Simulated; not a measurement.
**SnO₂ — O-17 NMR of the central transition**

Cell: a Materials Project structure (computed, not necessarily an observed phase), its atoms then relaxed with PBE in this cell.

```cif
data_SnO2
_symmetry_space_group_name_H-M 'Pnnm'
_symmetry_Int_Tables_number 58
_cell_length_a 4.7880
_cell_length_b 4.8666
_cell_length_c 3.2409
_cell_angle_alpha 90.000
_cell_angle_beta 90.000
_cell_angle_gamma 90.000
loop_
_atom_site_label
_atom_site_type_symbol
_atom_site_symmetry_multiplicity
_atom_site_Wyckoff_symbol
_atom_site_fract_x
_atom_site_fract_y
_atom_site_fract_z
Sn Sn 2 a 0.5000 0.5000 0.5000
O O 4 g 0.3042 0.3089 0.0000
```

One atom of each set is listed.

All values are calculated (DFT, PBE, plane waves and PAW, scalar-relativistic, 420 eV cutoff, Γ-centred 7×7×10 k-points, Fermi–Dirac smearing 0.01 eV), not measured.

O-17 has I = 5/2 and Q = -25.58 mb (Pyykkö 2018); at 11.7 T its Larmor frequency is ν₀ = 67.6 MHz. Only the quadrupole interaction is simulated: positions count from each site's isotropic chemical shift, and shift anisotropy, dipolar and J coupling are left out.

(1) Simulate the second-order pattern (static powder, Gaussian broadening 0.5 kHz) of site O (3 Sn at 2.09 Å).

## Answers

(1) The calculation gives C_Q = 6.96 MHz and η = 0.13, so ν_Q = 1.04 MHz and the centre of gravity lies at -64.1 ppm (-4.33 kHz).

offset (kHz), height and a bar:
```
   -17.87          0 
   -17.15          0 
   -16.42         15 ####
   -15.69         54 ################
   -14.97         60 ##################
   -14.24         66 ####################
   -13.52         75 #######################
   -12.79         99 ##############################
   -12.07         93 ############################
   -11.34         71 #####################
   -10.61         62 ###################
    -9.89         56 #################
    -9.16         53 ################
    -8.44         50 ###############
    -7.71         48 ##############
    -6.99         46 ##############
    -6.26         44 #############
    -5.53         43 #############
    -4.81         43 #############
    -4.08         42 #############
    -3.36         42 ############
    -2.63         41 ############
    -1.91         41 ############
    -1.18         41 ############
    -0.45         41 ############
     0.27         34 ##########
     1.00         33 ##########
     1.72         34 ##########
     2.45         35 ###########
     3.18         37 ###########
     3.90         40 ############
     4.63         44 #############
     5.35         49 ###############
     6.08         57 #################
     6.80         78 #######################
     7.53        100 ##############################
     8.26         64 ###################
     8.98         16 #####
     9.71          0 
    10.43          0
```

At O V_zz stands upright on the plane through its three neighbours (within 1°).

Without spin–orbit coupling (the program notes it for Sn) the gradients can shift by some per cent, and by up to a factor of two, as the program warns.

Run time: the run behind this (6 atoms in its input) took 1.7 min on one thread of Arm Neoverse N1, with a peak memory of 0.51 GiB. The command was `dft run input.yaml --threads 1 --pin off --max-ram 3072MiB --backend cpu --events-out ev --progress --plain --runs-dir out`. The host was shared, so the time is rough. The program was a development build.
